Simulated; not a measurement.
A (001) slab of TiMo (Cmmm (No. 65)), 6 planes, outer planes Mo (top) and Ti (bottom), with 6 atoms (Ti3Mo3) in a surface cell of A = 7.424 Å², as cut from the bulk:

```xyz
6
Lattice="2.8232 0.0000 0.0000 -1.0277 2.6295 0.0000 0.0000 0.0000 25.7475" Properties=species:S:1:pos:R:3 pbc="T T T"
Ti    0.8978    1.3148    7.5000
Mo    0.0000    0.0000    9.6495
Ti    0.8978    1.3148   11.7990
Mo    0.0000    0.0000   13.9485
Ti    0.8978    1.3148   16.0980
Mo    0.0000    0.0000   18.2475
```

Computed with DFT PBE, scalar-relativistic, plane waves, PAW. Settings: cutoff 420 eV, Γ-centred mesh 13×13×1 on the computed 6-atom cell, Gaussian smearing of 0.10 eV; no spin polarisation. A dipole correction removes the field between periodic images along c.

Against the same 6 atoms in the bulk, the slab as cut lies 2.242 eV higher and the relaxed slab 2.189 eV higher.

**Question.** Work out the surface energy before and after relaxation.

**Answer.** The slab has two faces, so γ = (E_slab − N·E_bulk)/(2A), the mean of both. As cut: 2.242/(2 × 7.424) = 0.1510 eV/Å², and 1 eV/Å² = 16.02 J/m², so γ = 2.42 J/m². Relaxed: 2.189/(2 × 7.424) = 0.1474 eV/Å² = 2.36 J/m². Relaxation recovers 2 % of the cost of cutting.

**Question.** What is the ideal work of this cut, per area?

**Answer.** Griffith's ideal work is 2γ: 4.84 J/m² if the new faces stay rigid, 4.72 J/m² if they relax. One thickness was run, 6 planes, so γ can still shift with it.

Wall-clock times, where recorded: PBE single point (2 runs, 2 to 6 atoms), 9.1 to 65 s each on one thread (processor not recorded); PBE cell relaxation (2 atoms), 69 s on one thread of Arm Neoverse V2; PBE relaxation (6 atoms), 4 min on one thread (processor not recorded). The times give a sense of scale, and aren't a controlled comparison. Some hosts were shared, and the program was a development build.
